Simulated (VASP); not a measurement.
BaZn2As2:

```
Ba Zn As
1.0
    -2.05379    2.05379    6.81097
     2.05379   -2.05379    6.81097
     2.05379    2.05379   -6.81097
Ba Zn As
1 2 2
Direct
  0.00000 0.00000 0.00000
  0.75000 0.25000 0.50000
  0.25000 0.75000 0.50000
  0.63861 0.63861 0.00000
  0.36139 0.36139 0.00000
```

The cell is a database's computed one.

| Property | Result |
| --- | --- |
| Program | VASP 6.6.1 |
| Task | relaxation of cell and atoms |
| Functional | RPBE |
| Potentials or basis | VASP PAW PBE potentials, release 64 (Ba_sv, Zn, As) |
| Cutoff | 600 eV |
| k mesh | 12 × 12 × 12 |
| Occupations | gaussian, width 0.03 eV |
| Spin | no spin polarisation |

At the start: pressure 4.4 GPa; volume 22.98 Å³/atom.

Task: How do energy, volume and symmetry change on relaxing?

Result: Over 7 steps the energy falls by 23.2 meV/atom and the volume is 24.66 Å³/atom (+7.3 %); space group I4/mmm (No. 139, to 0.05 Å).

The path:
```csv
step,energy change (eV),largest force (eV/Å),pressure (GPa),volume (Å³)
1,0.0000,0.4787,4.40,114.92
2,-0.1073,0.1416,-0.97,125.74
3,-0.1155,0.0230,0.02,123.26
4,-0.1155,0.0313,-0.03,123.43
5,-0.1158,0.0188,-0.07,123.48
6,-0.1159,0.0054,-0.07,123.52
7,-0.1159,0.0063,0.03,123.29
```

Final structure:
```
Ba Zn As
1.0
    -2.10741    2.10741    6.94021
     2.10741   -2.10741    6.94021
     2.10741    2.10741   -6.94021
Ba Zn As
1 2 2
Direct
  0.00000 0.00000 0.00000
  0.75000 0.25000 0.50000
  0.25000 0.75000 0.50000
  0.63747 0.63747 0.00000
  0.36253 0.36253 0.00000
```

Caveat: the PAW data sets were made with another functional, which shifts forces and pressure a little.

The RPBE cell relaxation behind this (5 atoms in its input) took 33 min of wall time on one MPI rank of Intel Xeon 6975P-C (Granite Rapids). The command was `mpirun -np 1 vasp_std > vasp.out`. The host was shared with other jobs.
